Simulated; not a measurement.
Runs of the program on GdPd3. Symmetry: Pm-3m, No. 221, cubic system. Conventional cell: a = 4.080 Å, b = 4.080 Å, c = 4.080 Å, α = 90.00°, β = 90.00°, γ = 90.00°. Around Gd (site symmetry m-3m) lie 12 Pd at 2.88 Å. Pd (site symmetry 4/mmm) is surrounded by 4 Gd at 2.88 Å and 8 Pd at 2.88 Å.

```csv
task,level,spin,cell,k mesh,points for each segment of the path,mesh quality,gap on the mesh (eV),pressure (GPa),moment (μB),relaxed volume (Å³/atom)
single point,PBE0,"collinear, ferromagnetic start",as given,4 × 4 × 4,-,coarse,none,4.8,7.09,-
relaxation of cell and atoms,LDA,"collinear, ferromagnetic start",relaxed,7 × 7 × 7,-,not flagged,-,0.0,7.04,16.35
band structure,LDA,"collinear, ferromagnetic start",as given,7 × 7 × 7,14,not flagged,none,-5.5,7.04,-
relaxation of cell and atoms,PBEsol,"collinear, ferromagnetic start",relaxed,7 × 7 × 7,-,not flagged,-,0.0,7.05,16.88
band structure,PBEsol,"collinear, ferromagnetic start",as given,7 × 7 × 7,14,not flagged,none,(b),7.05,-
band structure,PBE,"non-collinear, ferromagnetic start, SOC",as given,5 × 5 × 5,14,not flagged,none,6.6,7.07,-
single point,PBEsol0,"collinear, ferromagnetic start",as given,4 × 4 × 4,-,coarse,none,-0.6,7.09,-
band structure,LDA,"non-collinear, ferromagnetic start, SOC",as given,5 × 5 × 5,14,not flagged,none,-5.8,(a),-
```

Alike in all rows: potentials or basis built-in PAW; cutoff (eV) 420; smearing fermi-dirac 0.05 eV.

**Question.** Fill in the values left out.

**Answer.** (a) 7.06; (b) -0.8.

Caveats: some runs use coarse meshes; the PAW data sets come from PBE, with cores solved anew for the run's functional, which leaves a small shift of forces and pressure (some runs); spin-orbit coupling is left out, which moves the levels of the heavy elements (some runs); without U or exact exchange the f levels are misplaced, which can close gaps and shift moments and volumes (some runs); the thresholds are loose for stress (some runs); the magnetic or orbital state may not be the lowest (some runs); the plane-wave basis is chosen anew once the cell has moved, so the energies of steps on either side of that aren't comparable (some runs).

A k mesh can miss the band edges, and rows without SOC leave out spin-orbit coupling on Gd, Pd.

A gap of «none» marks a metal or a gap under the smearing width.

Time and hardware: 8 timed runs behind this (inputs of 4 atoms) needed 5.3 to 72 s of wall time each (median 32 s), on 2 threads of various AMD EPYC and Intel Xeon processors. Among them: LDA band structure, 5.3 s; LDA cell relaxation, 7 s; PBEsol cell relaxation, 13 s; PBE band structure with spin-orbit coupling, 52 s; PBE0 single point, 69 s; LDA band structure with spin-orbit coupling, 72 s. Launch command: `dft run input.yaml --threads 2 --pin off --max-ram 5632MiB --backend cpu --events-out ev --progress --plain --runs-dir out`. The times give a sense of scale, and aren't a controlled comparison. The hosts were shared, and the program was a development build.
